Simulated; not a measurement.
**How much do the gradients of ScBiO3 depend on the method?**

Cell: a Materials Project structure (computed, not necessarily an observed phase), taken as it stands.

```yaml
crystal:
  lattice:
    - [4.99048, -2.94710, 0.00000]
    - [4.99048, 2.94710, 0.00000]
    - [-3.29083, 0.00000, 9.60123]
  atoms:
    - { symbol: Sc, position: [0.49528, 0.98597, 0.50099] }
    - { symbol: Sc, position: [0.74345, 0.24054, 0.25063] }
    - { symbol: Sc, position: [0.98597, 0.49528, 0.00099] }
    - { symbol: Sc, position: [0.24054, 0.74345, 0.75063] }
    - { symbol: Bi, position: [0.04056, 0.67937, 0.36674] }
    - { symbol: Bi, position: [0.67937, 0.04056, 0.86674] }
    - { symbol: Bi, position: [0.94562, 0.31323, 0.63281] }
    - { symbol: Bi, position: [0.31323, 0.94562, 0.13281] }
    - { symbol: O, position: [0.69296, 0.61192, 0.37017] }
    - { symbol: O, position: [0.81840, 0.85642, 0.66442] }
    - { symbol: O, position: [0.25617, 0.88461, 0.58188] }
    - { symbol: O, position: [0.72557, 0.09771, 0.42115] }
    - { symbol: O, position: [0.09467, 0.17177, 0.83510] }
    - { symbol: O, position: [0.35892, 0.30968, 0.13811] }
    - { symbol: O, position: [0.85642, 0.81840, 0.16442] }
    - { symbol: O, position: [0.30968, 0.35892, 0.63811] }
    - { symbol: O, position: [0.09771, 0.72557, 0.92115] }
    - { symbol: O, position: [0.61192, 0.69296, 0.87017] }
    - { symbol: O, position: [0.17177, 0.09467, 0.33510] }
    - { symbol: O, position: [0.88461, 0.25617, 0.08188] }
```

Sites (sets of like atoms) are named by element and the number of their first atom in this list.

First run. Level of theory: DFT, PBE, plane waves and PAW, scalar-relativistic, 420 eV cutoff, Γ-centred 5×5×3 k-points, Fermi–Dirac smearing 0.02 eV.

| site | atom | V_zz (10²¹ V/m²) | η |
| --- | --- | --- | --- |
| Sc1 | 1 | 3.01 | 0.44 |
| Sc2 | 2 | -1.98 | 0.16 |
| Bi5 | 5 | -35.3 | 0.22 |
| Bi7 | 7 | -31.4 | 0.32 |
| O9 | 9 | 5.02 | 0.24 |
| O10 | 10 | 4.47 | 0.21 |
| O11 | 11 | 4.00 | 0.16 |
| O12 | 12 | 4.32 | 0.10 |
| O13 | 13 | 4.33 | 0.33 |
| O14 | 14 | 5.14 | 0.29 |

Second run. The same atoms and settings, except that spin–orbit coupling is included (fully relativistic PAW files).

Q: What does the second run give?

A: 

```csv
site,atom,V_zz,η,change of V_zz
Sc1,1,3.01,0.44,0.00
Sc2,2,-1.99,0.16,-0.01
Bi5,5,-36.5,0.22,-1.25
Bi7,7,-32.6,0.32,-1.24
O9,9,5.55,0.21,+0.53
O10,10,5.08,0.16,+0.61
O11,11,4.40,0.17,+0.40
O12,12,4.77,0.10,+0.45
O13,13,4.96,0.26,+0.63
O14,14,5.69,0.25,+0.55
```

The largest change of V_zz is on Bi5, from -35.3 to -36.5. In per cent, |V_zz| changes by 0 to +1 on Sc, +4 on Bi, +10 to +15 on O (all sites that start above 0.5).

Of two timed runs behind this (inputs of 20 atoms), the shorter needed 2.2 min of wall time and the longer 28 min, on one thread of Arm Neoverse V1. Launch command: `dft run input.yaml --threads 1 --pin off --max-ram 3072MiB --backend cpu --events-out ev --progress --plain --runs-dir out`. The hosts were shared, so the times are rough. The program was a development build.
